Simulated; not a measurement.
# LaHg: what the functional changes

Aim: hold the geometry of LaHg and change the functional (LDA, PBEsol, r²SCAN), with LAPW and PAW, to see how pressure and electronic structure move. Some runs scale the volume too.

Computed with an electronic-structure code (DFT, scalar-relativistic, functionals as named in each step, unless a step's input says otherwise).

## 1. The structure to begin with

The structure is cubic, space group Pm-3m (No. 221). Conventional cell: a = 3.898 Å, b = 3.898 Å, c = 3.898 Å, α = 90.00°, β = 90.00°, γ = 90.00°. Around La (site symmetry m-3m) lie 8 Hg at 3.38 Å. Hg (site symmetry m-3m) is surrounded by 8 La at 3.38 Å.

As a file:

```
La Hg
1.0
     3.89794    0.00000    0.00000
     0.00000    3.89794    0.00000
     0.00000    0.00000    3.89794
La Hg
1 1
Direct
  0.50000 0.50000 0.50000
  0.00000 0.00000 0.00000
```

Atoms are numbered in the order of the input: La1, Hg2.

## 2. LDA, LAPW

Input file input.yaml:

```yaml
crystal:
  lattice:
    - [3.89793592, 0.0, 0.0]
    - [0.0, 3.89793592, 0.0]
    - [0.0, 0.0, 3.89793592]
  atoms:
    - { symbol: La, position: [0.5, 0.5, 0.5] }
    - { symbol: Hg, position: [0.0, 0.0, 0.0] }
kpoints:
  mp_grid: { grid: [9, 9, 9] }
  band_path:
    path:
      - [0.0, 0.0, 0.0]
      - [0.0, 0.5, 0.0]
      - [0.5, 0.5, 0.0]
      - [0.0, 0.0, 0.0]
      - [0.5, 0.5, 0.5]
      - [0.0, 0.5, 0.0]
      - [0.5, 0.5, 0.5]
      - [0.5, 0.5, 0.0]
    npoints: 5
scf:
  occupations: { method: fermi_dirac, width: 0.05 }
hamiltonian:
  xc: lda
  pseudopotentials: { kind: all_electron, lapw: { basis_error: 0.001 } }
output:
  forces: true
  stress: true
  eigenvalues: true
```

The log of the run (excerpt; [...] marks lines left out):

```text
LAPW: plane waves up to 6.409 Å⁻¹, error target 1.0e-3 eV per atom; small_component_spin mean_spin; La in spheres of 1.622 Å, 29 of its electrons in bands, Dirac shells []; Hg in spheres of 1.754 Å, 34 of its electrons in bands, Dirac shells []
[...]
Pseudopotentials: kind: all_electron
Pseudopotential: La, LAPW, valence charge 29, Koelling and Harmon's equation, gaussian nucleus
Pseudopotential: Hg, LAPW, valence charge 34, Koelling and Harmon's equation, gaussian nucleus
Functional definition: SPW92
[...]
Crystal: 2 atoms, lattice volume = 59.225 Å³
Basis set: ecut = 156.4904897606847 eV, 251 PW (Γ), exchange–correlation at level 2
Bands: 38, of which v1, the nominal top of the filled ones, is band 32 counted from 1 (31 counted from 0)
Symmetry: 48 space group operations
Space group: Pm-3m (ITA 221), of the structure as read, at distance tolerance 3.9e-5 Å
k-points: 35 of 729
[...]
SCF iter   1: F=—  HF=-764474.965734 eV  |F-HF|=—  |Δ(HF+E_count)|=         —  Δρ=1.15e-2  dr2=1.73e-1  ethr=2.74e-4  ⟨swp⟩=2.3  Hψ=8282  notcnv=0
[...]
SCF iter  10: F=-764474.512283 eV  HF=-764474.512283 eV  |F-HF|=3.61e-9  |Δ(HF+E_count)|=   3.54e-7  Δρ=3.80e-6  dr2=1.19e-8  ethr=6.78e-10  ⟨swp⟩=2.5  Hψ=4229  notcnv=0
[...]
NSCF: frozen V_eff on 36 k-points
SCF converged after 10 iterations
Free energy (F): -764474.512283 eV
[...]
E sigma→0 (E₀):  -764474.499136 eV
Entropy (-TS):   -0.026294 eV (-13.147 meV/atom)
Fermi energy:    16.020611 eV
[...]
--- Forces (eV/Å), atoms counted from 1 ---
  atom   1  La    -0.00000000    -0.00000000    -0.00000000
  atom   2  Hg     0.00000000    -0.00000000    -0.00000000
[...]
--- Stress (GPa, compression-positive) ---
       -4.142317      -0.000000      -0.000000
       -0.000000      -4.142317       0.000000
       -0.000000       0.000000      -4.142317
  P = ⅓ Tr σ = -4.1423 GPa (-41.423 kbar)
--- Band table (eV; the first three rows and the last of 35) ---
[...]
```

Run time: 18 s. Hardware: 1 thread, shared host.

Result: pressure -4.14 GPa; no gap.

## 3. LDA, PAW

input.yaml, as its differences from that of step 2:

```diff
@@ -25,3 +25,3 @@
   xc: lda
-  pseudopotentials: { kind: all_electron, lapw: { basis_error: 0.001 } }
+  pseudopotentials: { kind: paw }
 output:
@@ -30 +30,2 @@
   eigenvalues: true
+  efg: { contact_densities: true }
```

The log of the run (excerpt; [...] marks lines left out):

```text
La, Hg: output.efg is read without spin–orbit coupling, which moves field gradients at and beside such atoms by some per cent and up to a factor of two; PAW files take it under magnetization.noncollinear and magnetization.spin_orbit
[...]
Pseudopotentials: kind: paw
Pseudopotential: La, paw, valence charge 11, recommended cutoff 420 eV (normal)
Pseudopotential: Hg, paw, valence charge 20, recommended cutoff 420 eV (normal)
[... 1 set-up line as earlier in the session ...]
[...]
Crystal: 2 atoms, lattice volume = 59.225 Å³
Basis set: ecut = 420 eV, 1189 PW (Γ)
Bands: 20, of which v1, the nominal top of the filled ones, is band 16 counted from 1 (15 counted from 0)
[... 2 set-up lines as earlier in the session ...]
k-points: 35 of 729
[...]
  atom   2  Hg     0.00000000    -0.00000000    -0.00000000
[...]
--- Stress (GPa, compression-positive) ---
       -4.157761      -0.000000       0.000000
        0.000000      -4.157761       0.000000
        0.000000       0.000000      -4.157761
  P = ⅓ Tr σ = -4.1578 GPa (-41.578 kbar)
--- PAW observables at the nuclei: V_zz in 10²¹ V/m², potentials from the cell's mean, atoms counted from 1 ---
  atom   1  La V_zz =    +0.000000   η = 0.0000   by run symmetry: forbidden
            electrostatic potential = -9878.296814 V   contact ρ = 2238459.077673 e/Å³
  atom   2  Hg V_zz =    +0.000000   η = 0.0000   by run symmetry: forbidden
            electrostatic potential = -16793.731136 V   contact ρ = 14075728.955735 e/Å³
--- Band table (eV; the first three rows and the last of 35) ---
  k-point 0: bands = ["-102.5752", "-50.8383", "-50.8383", "-50.8383", "-20.2983", "-3.6862", "-3.6862", "-3.6862", "5.4225", "5.4225", "5.8099", "5.8099", "5.8099", "5.9300", "12.8366", "12.8366", "14.1554", "14.1554", "14.1554", "14.2524"]
[...]
```

Run time: 6.8 s. Hardware: 1 thread, shared host.

This run gives: pressure -4.16 GPa; no gap.

## 4. LDA, LAPW, volume × 0.96

Input file input.yaml:

```yaml
crystal:
  lattice:
    - [3.8452546524, 0.0, 0.0]
    - [0.0, 3.8452546524, 0.0]
    - [0.0, 0.0, 3.8452546524]
  atoms:
    - { symbol: La, position: [0.5, 0.5, 0.5] }
    - { symbol: Hg, position: [0.0, 0.0, 0.0] }
kpoints:
  mp_grid: { grid: [9, 9, 9] }
scf:
  occupations: { method: fermi_dirac, width: 0.05 }
hamiltonian:
  xc: lda
  pseudopotentials: { kind: all_electron, lapw: { basis_error: 0.001 } }
output:
  forces: true
  stress: true
  eigenvalues: true
```

The log of the run (excerpt; [...] marks lines left out):

```text
LAPW: plane waves up to 6.506 Å⁻¹, error target 1.0e-3 eV per atom; small_component_spin mean_spin; La in spheres of 1.598 Å, 29 of its electrons in bands, Dirac shells []; Hg in spheres of 1.732 Å, 34 of its electrons in bands, Dirac shells []
[...]
[... 4 set-up lines as earlier in the session ...]
[...]
Crystal: 2 atoms, lattice volume = 56.856 Å³
Basis set: ecut = 161.26842663604987 eV, 251 PW (Γ), exchange–correlation at level 2
Bands: 38, of which v1, the nominal top of the filled ones, is band 32 counted from 1 (31 counted from 0)
[... 1 set-up line as earlier in the session ...]
Space group: Pm-3m (ITA 221), of the structure as read, at distance tolerance 3.8e-5 Å
k-points: 35 of 729
[...]
SCF iter   1: F=—  HF=-764475.062802 eV  |F-HF|=—  |Δ(HF+E_count)|=         —  Δρ=1.31e-2  dr2=2.17e-1  ethr=3.44e-4  ⟨swp⟩=2.2  Hψ=8266  notcnv=0
[...]
SCF iter  10: F=-764474.559300 eV  HF=-764474.559300 eV  |F-HF|=4.11e-8  |Δ(HF+E_count)|=   7.11e-8  Δρ=5.00e-6  dr2=4.14e-8  ethr=8.57e-11  ⟨swp⟩=3.0  Hψ=4319  notcnv=0
[...]
SCF converged after 10 iterations
Free energy (F): -764474.559300 eV
[...]
E sigma→0 (E₀):  -764474.546450 eV
Entropy (-TS):   -0.025699 eV (-12.849 meV/atom)
Fermi energy:    16.800390 eV
[...]
--- Forces (eV/Å), atoms counted from 1 ---
  atom   1  La     0.00000000     0.00000000     0.00000000
  atom   2  Hg    -0.00000000    -0.00000000     0.00000000
[...]
--- Stress (GPa, compression-positive) ---
       -2.136799       0.000000       0.000000
        0.000000      -2.136799       0.000000
        0.000000       0.000000      -2.136799
  P = ⅓ Tr σ = -2.1368 GPa (-21.368 kbar)
--- Band table (eV; the first three rows and the last of 35) ---
[...]
```

Run time: 14 s. Hardware: 1 thread, shared host.

Result: pressure -2.14 GPa; no gap.

## 5. LDA, PAW, volume × 0.96

input.yaml, as its differences from that of step 4:

```diff
@@ -14,3 +14,3 @@
   xc: lda
-  pseudopotentials: { kind: all_electron, lapw: { basis_error: 0.001 } }
+  pseudopotentials: { kind: paw }
 output:
@@ -19 +19,2 @@
   eigenvalues: true
+  efg: { contact_densities: true }
```

The log of the run (excerpt; [...] marks lines left out):

```text
La, Hg: output.efg is read without spin–orbit coupling, which moves field gradients at and beside such atoms by some per cent and up to a factor of two; PAW files take it under magnetization.noncollinear and magnetization.spin_orbit
[...]
[... 4 set-up lines as earlier in the session ...]
[...]
Crystal: 2 atoms, lattice volume = 56.856 Å³
Basis set: ecut = 420 eV, 1141 PW (Γ)
Bands: 20, of which v1, the nominal top of the filled ones, is band 16 counted from 1 (15 counted from 0)
[... 2 set-up lines as earlier in the session ...]
k-points: 35 of 729
[...]
  atom   2  Hg     0.00000000    -0.00000000     0.00000000
[...]
--- Stress (GPa, compression-positive) ---
       -2.155439      -0.000000       0.000000
        0.000000      -2.155439       0.000000
        0.000000       0.000000      -2.155439
  P = ⅓ Tr σ = -2.1554 GPa (-21.554 kbar)
--- PAW observables at the nuclei: V_zz in 10²¹ V/m², potentials from the cell's mean, atoms counted from 1 ---
  atom   1  La V_zz =    +0.000000   η = 0.0000   by run symmetry: forbidden
            electrostatic potential = -9879.232387 V   contact ρ = 2238460.642963 e/Å³
  atom   2  Hg V_zz =    -0.000000   η = 0.0000   by run symmetry: forbidden
            electrostatic potential = -16794.447282 V   contact ρ = 14075743.441376 e/Å³
--- Band table (eV; the first three rows and the last of 35) ---
  k-point 0: bands = ["-102.0052", "-50.2690", "-50.2690", "-50.2690", "-19.5538", "-2.9282", "-2.9282", "-2.9282", "5.9363", "5.9363", "6.3713", "6.3713", "6.3713", "6.4329", "13.4880", "13.4880", "14.9051", "14.9051", "14.9051", "15.0072"]
[...]
```

Wall time 5.3 s (1 thread, shared host).

Read from it: pressure -2.16 GPa; no gap.

## 6. PBEsol, LAPW

Input file input.yaml:

```yaml
crystal:
  lattice:
    - [3.89793592, 0.0, 0.0]
    - [0.0, 3.89793592, 0.0]
    - [0.0, 0.0, 3.89793592]
  atoms:
    - { symbol: La, position: [0.5, 0.5, 0.5] }
    - { symbol: Hg, position: [0.0, 0.0, 0.0] }
kpoints:
  mp_grid: { grid: [9, 9, 9] }
  band_path:
    path:
      - [0.0, 0.0, 0.0]
      - [0.0, 0.5, 0.0]
      - [0.5, 0.5, 0.0]
      - [0.0, 0.0, 0.0]
      - [0.5, 0.5, 0.5]
      - [0.0, 0.5, 0.0]
      - [0.5, 0.5, 0.5]
      - [0.5, 0.5, 0.0]
    npoints: 5
scf:
  occupations: { method: fermi_dirac, width: 0.05 }
hamiltonian:
  xc: pbesol
  pseudopotentials: { kind: all_electron, lapw: { basis_error: 0.001 } }
output:
  forces: true
  stress: true
  eigenvalues: true
```

The log of the run (excerpt; [...] marks lines left out):

```text
LAPW: plane waves up to 6.425 Å⁻¹, error target 1.0e-3 eV per atom; small_component_spin mean_spin; La in spheres of 1.626 Å, 29 of its electrons in bands, Dirac shells []; Hg in spheres of 1.749 Å, 34 of its electrons in bands, Dirac shells []
[...]
[... 3 set-up lines as earlier in the session ...]
Functional definition: PBEsol
[...]
Crystal: 2 atoms, lattice volume = 59.225 Å³
Basis set: ecut = 157.27165470341595 eV, 251 PW (Γ), exchange–correlation at level 2
Bands: 38, of which v1, the nominal top of the filled ones, is band 32 counted from 1 (31 counted from 0)
[... 2 set-up lines as earlier in the session ...]
k-points: 35 of 729
[...]
the basis was enlarged: its passes take 116.8 KiB over the memory plan, 1 of 1 planned eigensolver slots
[...]
SCF iter  10: F=-764704.911748 eV  HF=-764704.911748 eV  |F-HF|=3.39e-8  |Δ(HF+E_count)|=   1.19e-7  Δρ=4.75e-6  dr2=3.39e-8  ethr=1.70e-10  ⟨swp⟩=3.0  Hψ=4289  notcnv=0
[...]
NSCF: frozen V_eff on 36 k-points
SCF converged after 10 iterations
Free energy (F): -764704.911748 eV
[...]
E sigma→0 (E₀):  -764704.898495 eV
Entropy (-TS):   -0.026508 eV (-13.254 meV/atom)
Fermi energy:    16.166188 eV
[...]
--- Forces (eV/Å), atoms counted from 1 ---
  atom   1  La    -0.00000000    -0.00000000     0.00000000
  atom   2  Hg     0.00000000     0.00000000     0.00000000
[...]
--- Stress (GPa, compression-positive) ---
       -2.297974       0.000000       0.000000
        0.000000      -2.297974       0.000000
        0.000000       0.000000      -2.297974
  P = ⅓ Tr σ = -2.2980 GPa (-22.980 kbar)
--- Band table (eV; the first three rows and the last of 35) ---
[...]
```

Wall time 18 s (1 thread, shared host).

This run gives: pressure -2.30 GPa; no gap.

## 7. PBEsol, PAW

input.yaml, as its differences from that of step 6:

```diff
@@ -25,3 +25,3 @@
   xc: pbesol
-  pseudopotentials: { kind: all_electron, lapw: { basis_error: 0.001 } }
+  pseudopotentials: { kind: paw }
 output:
@@ -30 +30,2 @@
   eigenvalues: true
+  efg: { contact_densities: true }
```

The log of the run (excerpt; [...] marks lines left out):

```text
La, Hg: output.efg is read without spin–orbit coupling, which moves field gradients at and beside such atoms by some per cent and up to a factor of two; PAW files take it under magnetization.noncollinear and magnetization.spin_orbit
[...]
[... 4 set-up lines as earlier in the session ...]
[...]
Crystal: 2 atoms, lattice volume = 59.225 Å³
Basis set: ecut = 420 eV, 1189 PW (Γ), exchange–correlation on 54×54×54 points (8 copies of the dense FFT grid, shifted against one another)
Bands: 20, of which v1, the nominal top of the filled ones, is band 16 counted from 1 (15 counted from 0)
[... 2 set-up lines as earlier in the session ...]
k-points: 35 of 729
[...]
  atom   2  Hg     0.00000000    -0.00000000     0.00000000
[...]
--- Stress (GPa, compression-positive) ---
       -2.312208       0.000000       0.000000
       -0.000000      -2.312208       0.000000
        0.000000       0.000000      -2.312208
  P = ⅓ Tr σ = -2.3122 GPa (-23.122 kbar)
--- PAW observables at the nuclei: V_zz in 10²¹ V/m², potentials from the cell's mean, atoms counted from 1 ---
  atom   1  La V_zz =    +0.000000   η = 0.0000   by run symmetry: forbidden
            electrostatic potential = -9877.995277 V   contact ρ = 2244045.473308 e/Å³
  atom   2  Hg V_zz =    -0.000000   η = 0.0000   by run symmetry: forbidden
            electrostatic potential = -16793.609272 V   contact ρ = 14111912.024419 e/Å³
--- Band table (eV; the first three rows and the last of 35) ---
  k-point 0: bands = ["-102.2898", "-50.6478", "-50.6478", "-50.6478", "-20.1026", "-3.5320", "-3.5320", "-3.5320", "5.5813", "5.5813", "5.9740", "5.9740", "5.9740", "6.1157", "12.9795", "12.9795", "14.3906", "14.3906", "14.3906", "14.4930"]
[...]
```

It took 7 s on 1 thread, shared host.

Read from it: pressure -2.31 GPa; no gap.

## 8. r²SCAN, LAPW

input.yaml, as its differences from that of step 7:

```diff
@@ -24,4 +24,4 @@
 hamiltonian:
-  xc: pbesol
-  pseudopotentials: { kind: paw }
+  xc: r2scan
+  pseudopotentials: { kind: all_electron, lapw: { basis_error: 0.001 } }
 output:
@@ -30,2 +30 @@
   eigenvalues: true
-  efg: { contact_densities: true }
```

The log of the run (excerpt; [...] marks lines left out):

```text
LAPW: plane waves up to 6.426 Å⁻¹, error target 1.0e-3 eV per atom; small_component_spin mean_spin; La in spheres of 1.626 Å, 29 of its electrons in bands, Dirac shells []; Hg in spheres of 1.749 Å, 34 of its electrons in bands, Dirac shells []
[...]
[... 3 set-up lines as earlier in the session ...]
Functional definition: r2SCAN
[...]
Crystal: 2 atoms, lattice volume = 59.225 Å³
Basis set: ecut = 157.3496736681678 eV, 251 PW (Γ), exchange–correlation at level 3
Bands: 38, of which v1, the nominal top of the filled ones, is band 32 counted from 1 (31 counted from 0)
[... 2 set-up lines as earlier in the session ...]
k-points: 35 of 729
[...]
the basis was enlarged: its passes take 1.5 MiB over the memory plan, 1 of 1 planned eigensolver slots
[...]
SCF iter  10: F=-765030.836208 eV  HF=-765030.836208 eV  |F-HF|=1.30e-7  |Δ(HF+E_count)|=   6.57e-5  Δρ=1.02e-5  dr2=3.42e-8  dr2_τ=4.92e-8  ethr=1.16e-9  ⟨swp⟩=3.0  Hψ=4620  notcnv=0
[...]
NSCF: frozen V_eff on 36 k-points
SCF converged after 10 iterations
Free energy (F): -765030.836208 eV
[...]
E sigma→0 (E₀):  -765030.824448 eV
Entropy (-TS):   -0.023520 eV (-11.760 meV/atom)
Fermi energy:    16.445561 eV
[...]
--- Forces (eV/Å), atoms counted from 1 ---
  atom   1  La    -0.00000000     0.00000000     0.00000000
  atom   2  Hg     0.00000000     0.00000000     0.00000000
[...]
--- Stress (GPa, compression-positive) ---
        0.167110       0.000000       0.000000
        0.000000       0.167110       0.000000
        0.000000       0.000000       0.167110
  P = ⅓ Tr σ = 0.1671 GPa (1.671 kbar)
--- Band table (eV; the first three rows and the last of 35) ---
[...]
```

Wall time 23 s (1 thread, shared host).

Result: pressure 0.17 GPa; no gap.

## 9. r²SCAN, PAW

input.yaml, as its differences from that of step 8:

```diff
@@ -25,3 +25,3 @@
   xc: r2scan
-  pseudopotentials: { kind: all_electron, lapw: { basis_error: 0.001 } }
+  pseudopotentials: { kind: paw }
 output:
@@ -30 +30,2 @@
   eigenvalues: true
+  efg: { contact_densities: true }
```

The log of the run (excerpt; [...] marks lines left out):

```text
La, Hg: output.efg is read without spin–orbit coupling, which moves field gradients at and beside such atoms by some per cent and up to a factor of two; PAW files take it under magnetization.noncollinear and magnetization.spin_orbit
[...]
[... 1 set-up line as earlier in the session ...]
Pseudopotential: La, paw, valence charge 11, recommended cutoff 500 eV (meta_gga)
Pseudopotential: Hg, paw, valence charge 20, recommended cutoff 500 eV (meta_gga)
[... 1 set-up line as earlier in the session ...]
[...]
Crystal: 2 atoms, lattice volume = 59.225 Å³
Basis set: ecut = 500 eV, 1503 PW (Γ), exchange–correlation on 120×120×120 points (64 copies of the dense FFT grid, shifted against one another)
Bands: 20, of which v1, the nominal top of the filled ones, is band 16 counted from 1 (15 counted from 0)
[... 2 set-up lines as earlier in the session ...]
[...]
  atom   2  Hg    -0.00000000     0.00000000    -0.00000000
[...]
--- Stress (GPa, compression-positive) ---
        0.148600      -0.000000       0.000000
        0.000000       0.148600       0.000000
        0.000000       0.000000       0.148600
  P = ⅓ Tr σ = 0.1486 GPa (1.486 kbar)
--- PAW observables at the nuclei: V_zz in 10²¹ V/m², potentials from the cell's mean, atoms counted from 1 ---
  atom   1  La V_zz =    +0.000000   η = 0.0000   by run symmetry: forbidden
            electrostatic potential = -9877.002991 V   contact ρ = 2245816.382034 e/Å³
  atom   2  Hg V_zz =    +0.000000   η = 0.0000   by run symmetry: forbidden
            electrostatic potential = -16793.851033 V   contact ρ = 14123496.504860 e/Å³
--- Band table (eV; the first three rows and the last of 35) ---
  k-point 0: bands = ["-104.5086", "-52.2946", "-52.2946", "-52.2946", "-21.1861", "-4.2167", "-4.2167", "-4.2167", "5.3514", "5.3514", "5.7734", "5.7734", "5.7734", "5.9939", "13.3123", "13.3123", "14.8610", "14.8610", "14.8610", "14.9980"]
[...]
```

Wall time 14 s (1 thread, shared host).

Read from it: pressure 0.15 GPa; no gap.

## 10. Comparison

| run | pressure (GPa) | SCF cycles, all passes |
| --- | --- | --- |
| LDA, LAPW | -4.14 | 10 |
| LDA, PAW | -4.16 | 6 |
| LDA, LAPW, volume × 0.96 | -2.14 | 10 |
| LDA, PAW, volume × 0.96 | -2.16 | 6 |
| PBEsol, LAPW | -2.30 | 10 |
| PBEsol, PAW | -2.31 | 6 |
| r²SCAN, LAPW | 0.17 | 10 |
| r²SCAN, PAW | 0.15 | 8 |

## 11. What came out

```
                          quantity      value
              pressure, LDA (LAPW)  -4.14 GPa
           pressure, PBEsol (LAPW)  -2.30 GPa
           pressure, r²SCAN (LAPW)   0.17 GPa
pressure, LDA, LAPW, volume × 0.96  -2.14 GPa
```

What this shows: LAPW pressures run LDA (-4.1 GPa) < PBEsol (-2.3 GPa) < r²SCAN (0.2 GPa); a lower pressure means a smaller equilibrium volume. Over the pairs set side by side here (LDA, LDA, PBEsol, r²SCAN), PAW stays within 0.02 GPa of LAPW. Spin-orbit coupling is left out, though the cell holds Hg; in elements this heavy it can shift bands and gaps by tenths of an eV.
